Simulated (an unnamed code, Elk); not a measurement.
**Spin–orbit splittings in TiS₂**

```
Ti S
1.0
     3.41200    0.00000    0.00000
    -1.70600    2.95488    0.00000
     0.00000    0.00000    5.69500
Ti S
1 2
Direct
  0.00000 0.00000 0.00000
  0.33333 0.66667 0.25000
  0.66667 0.33333 0.75000
```

Atoms are numbered in the order listed.

The conventional cell has a = 3.412 Å, b = 3.412 Å, c = 5.695 Å, α = 90.00°, β = 90.00°, γ = 120.00°. Around Ti (atom 1) lie 6 S at 2.43 Å. S (atom 2) is surrounded by 3 Ti at 2.43 Å.

The cell is COD entry 1537865, as deposited and not checked against the literature; nothing was relaxed. It is an old determination, and later ones may differ.

Methods: DFT, PBE, all-electron APW+lo, Dirac cores, scalar-relativistic bands (Elk 11.2.3 with local patches); DFT, PBE, all-electron APW+lo, Dirac cores, scalar-relativistic bands with second-variational spin-orbit coupling (Elk 11.2.3 with local patches).

Numerical set-up: a Γ-centred 11×11×6 k mesh, Fermi–Dirac smearing of 0.0272 eV, R·Kmax = 8 on the mean sphere radius, lmax = 10, no spin polarisation; local orbitals for empty d or f shells were added to the species files; the unnamed code's LAPW agrees with Elk's plain run of this crystal in finding no gap (where the two part, Elk's levels and gaps are left out).

Levels between -6 and 4 eV, each run counted from its own valence-band top where it has a gap, else its Fermi level. Scalar levels are listed once for both spins; with the coupling every spinor state is counted. Levels near the edges of the range can cross them.

(1) At Γ (0.000, 0.000, 0.000) the scalar-relativistic levels are -5.33, -2.77 (×2), -0.03, 0.07 (×2), 0.49 (×2), 0.90, 3.44 (×2). What are they with spin–orbit coupling?

(2) At H (0.333, 0.333, 0.500) the scalar-relativistic levels are -4.38 (×2), -3.82, -3.02, -2.20 (×2), 1.17, 1.46 (×2), 3.63 (×2). What are they with spin–orbit coupling?

(3) At L (0.500, 0.000, 0.500) the scalar-relativistic levels are -5.32, -4.47, -2.81, -2.80, -1.26 (×2), -0.05, 1.51, 1.89, 3.35. What are they with spin–orbit coupling?

## Answers

(1) -5.33 (×2), -2.78 (×2), -2.76 (×2), -0.06 (×2), 0.06 (×2), 0.11 (×2), 0.49 (×4), 0.90 (×2), 3.43 (×2), 3.45 (×2).

(2) -4.39 (×2), -4.37 (×2), -3.82 (×2), -3.02 (×2), -2.20 (×2), -2.19 (×2), 1.17 (×2), 1.45 (×2), 1.48 (×2), 3.63 (×4).

(3) -5.32 (×2), -4.47 (×2), -2.82 (×2), -2.79 (×2), -1.29 (×2), -1.22 (×2), -0.05 (×2), 1.51 (×2), 1.89 (×2), 3.35 (×2).

Wall-clock times with 3 atoms in the input: unnamed code, 45 s on one thread (processor not recorded). The times give a sense of scale. The unnamed code was a development build.
